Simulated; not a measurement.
Runs of the program on LaSb. It takes space group Fm-3m (No. 225, cubic). Conventional cell: a = 6.490 Å, b = 6.490 Å, c = 6.490 Å, α = 90.00°, β = 90.00°, γ = 90.00°. La (site symmetry m-3m) is surrounded by 6 Sb at 3.25 Å. Around Sb (site symmetry m-3m) lie 6 La at 3.25 Å.

```csv
level,U,hubbard projectors,double counting,gap on the mesh (eV),pressure (GPa),relaxed volume (Å³/atom)
r2SCAN+U,La f U = 4 eV,ortho-atomic (the default),fll (the default),none,0.0,35.52
r2SCAN+U,La f U = 6 eV,ortho-atomic (the default),fll (the default),none,0.0,35.61
r2SCAN+U,La f U = 8 eV,ortho-atomic (the default),fll (the default),none,0.0,35.71
r2SCAN+U,La f U = 5 eV,ortho-atomic (the default),fll (the default),none,0.0,35.56
r2SCAN+U,La f U = 1 eV,ortho-atomic (the default),fll (the default),none,0.0,35.37
r2SCAN,-,-,-,none,0.0,(a)
r2SCAN+U,La f U = 3 eV,ortho-atomic (the default),fll (the default),none,0.0,(b)
r2SCAN+U,La f U = 2 eV,ortho-atomic (the default),fll (the default),none,0.0,(c)
```

Alike in all rows: task relaxation of cell and atoms; potentials or basis built-in PAW; no spin polarisation; cell relaxed; k mesh 7 × 7 × 7; cutoff (eV) 500; smearing fermi-dirac 0.05 eV.

Estimate the missing entries.

(a) 35.34; (b) 35.47; (c) 35.41.

Caveats: the magnetic or orbital state may not be the lowest; the plane-wave basis is chosen anew once the cell has moved, so the energies of steps on either side of that aren't comparable; the PAW data sets come from PBE, with cores solved anew for the run's functional, which leaves a small shift of forces and pressure; U without spin polarisation on a metal has little footing (some runs); the U is typed as a test and isn't derived for this compound (some runs).

A k mesh can miss the band edges, and the runs leave out spin-orbit coupling on La, Sb.

A gap of «none» marks a metal or a gap under the smearing width.

Wall times with 2 atoms in the input: r2SCAN cell relaxation, 15 s; r2SCAN+U cell relaxation (7 runs), 17 to 18 s each. They ran on 2 threads of Arm Neoverse V1. Launch command: `dft run input.yaml --threads 2 --pin off --max-ram 5632MiB --backend cpu --events-out ev --progress --plain --runs-dir out`. This isn't a like-for-like benchmark. The hosts were shared with other jobs. The program was a development build.
